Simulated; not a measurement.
Energy landscape near a TaInS$_{2}$ structure

These are results of DFT PBE, scalar-relativistic, plane waves, PAW, not measurements.

Cutoff 420 eV; k points 15×15×6 on the computed 4-atom cell (Γ-centred); Gaussian smearing, width 0.10 eV; no spin polarisation.

Reference cell:

```xyz
4
Lattice="3.3158 0.0000 0.0000 -1.6579 2.8715 0.0000 0.0000 0.0000 8.8304" Properties=species:S:1:pos:R:3 pbc="T T T"
Ta    0.0000    0.0000    4.4152
In    1.6579    0.9572    0.0000
S     1.6579    0.9572    5.9684
S     1.6579    0.9572    2.8620
```

Each variant moves atoms of this cell by the vectors given, if any (Å), and then applies a symmetric strain (tensor components, Cartesian axes). The reference cell isn't relaxed at this level. Energies are per atom at zero smearing, counted from the lowest variant. Pressure is positive in compression.

1. strain (xx yy zz yz xz xy, %) -0.97 -0.97 2.03 0.00 0.00 0.00; moves: S3 (0.000, 0.000, 0.042); S4 (0.000, 0.000, -0.042)
2. strain (xx yy zz yz xz xy, %) -1.82 -1.82 -3.32 0.00 0.00 0.00; moves: S3 (0.000, 0.000, 0.212); S4 (0.000, 0.000, -0.212)
3. strain (xx yy zz yz xz xy, %) 3.11 3.11 6.11 0.00 0.00 0.00; moves: S3 (0.000, 0.000, -0.085); S4 (0.000, 0.000, 0.085)
4. strain (xx yy zz yz xz xy, %) 0.26 0.26 -8.74 0.00 0.00 0.00; moves: S3 (0.000, 0.000, -0.042); S4 (0.000, 0.000, 0.042)
5. strain (xx yy zz yz xz xy, %) -6.25 0.02 -5.71 0.00 0.00 0.00; moves: Ta1 (0.000, -0.079, 0.000); In2 (0.000, 0.126, 0.000); S3 (0.000, -0.024, 0.091); S4 (0.000, -0.024, -0.091)

**Question.** Order the variants by energy, lowest first.

**Answer.** 1 (0.0 meV/atom), 3 (14.6 meV/atom), 5 (91.9 meV/atom), 2 (103.1 meV/atom), 4 (170.8 meV/atom).

**Question.** Order them by pressure, highest first.

**Answer.** 4 (15.34 GPa), 5 (11.92 GPa), 2 (-0.42 GPa), 1 (-0.70 GPa), 3 (-4.59 GPa).

Spin–orbit coupling is left out, which can shift energies with elements as heavy as these.

Run times: 5 timed runs behind this (PBE single point; inputs of 4 atoms) needed 10 to 19 s of wall time each (median 11 s), on one thread (processor not recorded). Launch command: `dft run input.yaml --threads 1 --pin off --max-ram 1331MiB --backend cpu --events-out ev --progress --plain --runs-dir out`. The program was a development build.
